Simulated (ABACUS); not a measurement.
Li2S:

```xyz
3
Lattice="0.0000 2.8445 2.8445 2.8445 0.0000 2.8445 2.8445 2.8445 0.0000" Properties=species:S:1:pos:R:3 pbc="T T T"
S     0.0000    0.0000    0.0000
Li    4.2668    4.2668    4.2668
Li    1.4223    1.4223    1.4223
```

| Quantity | Value |
| --- | --- |
| Program | ABACUS 3.10.1 |
| Task | single point |
| Functional | PBE |
| Potentials or basis | PseudoDojo NC SR 0.4.1 PBE standard |
| Cutoff | 1361 eV |
| Density cutoff | 5442 eV |
| Basis | DZP LCAO (the cutoffs set its grid) |
| k mesh | 8 × 8 × 8 |
| Occupations | fermi-dirac, width 0.05 eV |
| Spin | no spin polarisation |

On this cell: pressure 1.2 GPa; largest force zero by symmetry; band gap on the k mesh 4.16 eV, indirect (least direct gap 4.73 eV).

The same run follows on a disturbed copy (atoms moved at random, drawn with an rms of 0.05 Å):

```
CELL_PARAMETERS angstrom
0.00000 2.84450 2.84450
2.84450 0.00000 2.84450
2.84450 2.84450 0.00000
ATOMIC_POSITIONS crystal
S 0.00031 0.99598 0.01572
Li 0.73735 0.74867 0.74925
Li 0.24848 0.25826 0.24479
```

Question: What changes?

Answer: The energy moves by +5.3 meV/atom; pressure 1.3 GPa; largest force 0.296 eV/Å; band gap on the k mesh 4.07 eV, indirect (least direct gap 4.68 eV).

Forces on the atoms (eV/Å):
```
S   -0.097 -0.279  0.012
Li   0.076  0.175  0.093
Li   0.022  0.104 -0.105
```

Stress tensor (GPa, compression positive):
```
 1.34 -0.18 -0.10
-0.18  1.26 -0.07
-0.10 -0.07  1.39
```

Caveats: the atomic orbitals were generated for these runs and aren't a published set; the basis of atomic orbitals isn't converged, which shifts pressures, moduli and gaps.

A k mesh can miss the band edges.

Of two timed runs behind this (PBE single point; inputs of 3 atoms), the shorter needed 3.1 s of wall time and the longer 4.7 s, on 4 MPI ranks of Intel Xeon Platinum 8581C (Emerald Rapids). Launch command: `OMP_NUM_THREADS=1 mpirun -np 4 abacus > log`. The hosts were shared, so the times are rough.
